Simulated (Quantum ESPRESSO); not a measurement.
## NbRh under changes of volume

One of the cells (15.383 Å³/atom); the others are scaled copies at fixed shape and fractional positions:

```
CELL_PARAMETERS angstrom
2.84200 0.00000 0.00000
0.00000 2.84200 0.00000
0.00000 0.00000 3.80900
ATOMIC_POSITIONS crystal
Rh 0.50000 0.50000 0.50000
Nb 0.00000 0.00000 0.00000
```

* Program: Quantum ESPRESSO 7.5
* Functional: r2SCAN
* Potentials or basis: SG15 PBE 1.2
* Cutoff: 952 eV
* Density cutoff: 3810 eV
* k mesh: 7 × 7 × 5
* Occupations: fermi-dirac, width 0.05 eV
* Spin: no spin polarisation

```tsv
volume (Å³/atom)	energy over the lowest point (meV/atom)	pressure (GPa)
14.460	69.08	20.8
14.767	35.16	14.2
15.075	13.17	8.3
15.383	?	?
15.690	0.00	-1.7
15.998	6.85	-6.0
16.306	21.54	-9.8
```

What does the run at 15.383 Å³/atom give?

Energy over the lowest point 1.81 meV/atom; pressure 3.1 GPa.

Worked out: A Birch-Murnaghan fit of order 3 (a polynomial in V^(-2/3)) to the other rows has its minimum at 15.60 Å³/atom with B0 = V·E''(V) = 235 GPa and B' = 4.4 at fixed shape and positions, which overstates the stiffness. It gives 1.76 meV/atom at 15.383 Å³/atom, against the run's 1.81, and -dE/dV = 3.3 GPa, against 3.1.

Energies are extrapolated to zero smearing.

Caveats: the potentials were made for another functional, which shifts forces and pressure.

Time and hardware: 7 timed runs behind this (r2SCAN single point; inputs of 2 atoms) took 89 s to 1.7 min of wall time each (median 94 s), on 2 MPI ranks of Intel Xeon Platinum 8375C (Ice Lake). Launch command: `OMP_NUM_THREADS=1 mpirun -n 2 pw.x -nk 2 -in pw.in > pw.out`. The hosts were shared with other jobs.
